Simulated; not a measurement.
## Lattice vibrations of Ga$_{2}$Cu at Γ

Computed with an electronic-structure code, DFT PBE, scalar-relativistic, plane waves, PAW. Settings: 420 eV plane-wave cutoff, Γ-centred 16×16×8 mesh, Fermi-Dirac smearing of 0.15 eV. No spin polarisation. Phonons by linear response, acoustic sum rule imposed.

Equilibrium structure at this level:
```yaml
crystal:
  lattice:
    - [2.86245, 0.00000, 0.00000]
    - [0.00000, 2.86245, 0.00000]
    - [0.00000, 0.00000, 5.84492]
  atoms:
    - { symbol: Ga, position: [0.50000, 0.50000, 0.28306] }
    - { symbol: Ga, position: [0.50000, 0.50000, 0.71694] }
    - { symbol: Cu, position: [0.00000, 0.00000, 0.00000] }
```

It was relaxed at this level from a cell as deposited in COD. In a metal, frequencies depend on the k mesh and the smearing, soft modes most.

Optical modes at Γ:
```
frequency (THz)  degeneracy
           1.96           2
           4.06           2
           5.25           1
           6.66           1
```

All 6 optical modes at Γ are real: no displacement of atoms at fixed cell lowers the energy to second order. Strains and modes at other wave vectors aren't tested by this run.

The PBE phonon run behind this took 88 s of wall time on one thread of AMD EPYC 9R45 (Zen 5), with a peak memory of 1.9 GiB. The command was `dft run input.yaml --threads 1 --pin off --max-ram 2560MiB --backend cpu --events-out ev --progress --plain --runs-dir out`. The host was shared with other jobs. The program was a development build.
